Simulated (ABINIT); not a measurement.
The system is CuF2.

```
Cu F
1.0
     3.74701    0.00000    0.00000
     0.00000    3.74701    0.00000
     0.00000    0.00000    3.60731
Cu F
1 2
Direct
  0.00000 0.00000 0.00000
  0.00000 0.50000 0.00000
  0.50000 0.00000 0.00000
```

The cell comes from a database or a generator and needn't be the stable form of this composition.

Base run:

```yaml
Program: ABINIT 10.8.3 (patched build)
Functional: LDA
Potentials_or_basis: JTH PAW LDA v2.0
Cutoff: 707 eV
k_mesh: 7 × 7 × 7
Occupations: fermi-dirac, width 0.05 eV
Spin: no spin polarisation
```

Its results: band gap on the k mesh none (metal or under the smearing width); pressure -7.0 GPa.

Question: The run is repeated on the same cell with these changes: functional from LDA to PBEsol; potentials or basis from JTH PAW LDA v2.0 to PseudoDojo NC SR PBEsol v0.4.1 standard; cutoff from 707 eV to 1252 eV. What comes out?

Answer: Band gap on the k mesh none (metal or under the smearing width); pressure -3.2 GPa.

Caveats: an odd number of electrons without spin polarisation forces a metal; a magnetic or distorted state may lie lower; the run has no spin polarisation; semilocal functionals often make such compounds metallic where correlation or magnetic order opens a gap, which also shifts bond lengths.

Wall-clock times with 3 atoms in the input: LDA band structure, 2.2 min; PBEsol band structure, 5.6 min. They ran on one thread of Arm Neoverse V1. Launch command: `abinit run.abi > log 2>&1`. Each time covers all that its run computed. The hosts were shared with other jobs.
